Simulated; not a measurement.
Input and command of a plane-wave DFT calculation:

```yaml
crystal:
  lattice:
    - [4.37980213, 0.0, 0.0]
    - [-2.189901065, 3.7930199081, 0.0]
    - [0.0721620391, 0.0, 7.2162039145]
  atoms:
    - { symbol: Ga, position: [0.6666666667, 0.3333333333, 0.5003538056] }
    - { symbol: Ga, position: [0.3333333333, 0.6666666667, 0.0003538056] }
    - { symbol: Sb, position: [0.6666666667, 0.3333333333, 0.8745461944] }
    - { symbol: Sb, position: [0.3333333333, 0.6666666667, 0.3745461944] }
basis:
  ecutwfc: 420
kpoints:
  mp_grid: { grid: [12, 12, 8] }
hamiltonian:
  xc: pbe
scf:
  occupations: { method: gaussian, width: 0.1 }
output:
  forces: true
  stress: true
  eigenvalues: true
  write_density: true
  write_potential: true
  elf: true
  volumetric_format: npy
relax:
  adjacent_minimum: "off"
  f_tol: 0.008
  max_steps: 40
```

```bash
dft run input.yaml --threads 1 --pin off --max-ram 2560MiB --backend cpu --events-out ev --progress --plain --runs-dir out
```

Processor: Arm Neoverse V1, 1 thread, on a host shared with other jobs.

Problem. How long does it run, and how much memory does it take?

Solution. About 7.8 min on 1 thread of Arm Neoverse V1 (shared host), peak memory 1.1 GiB. It solves 34 bands at 320 k points (the mesh reduced by the symmetry that the task leaves, which can be less than the crystal's) with about 2333 plane waves, in 17 SCF iterations over 3 ionic steps.
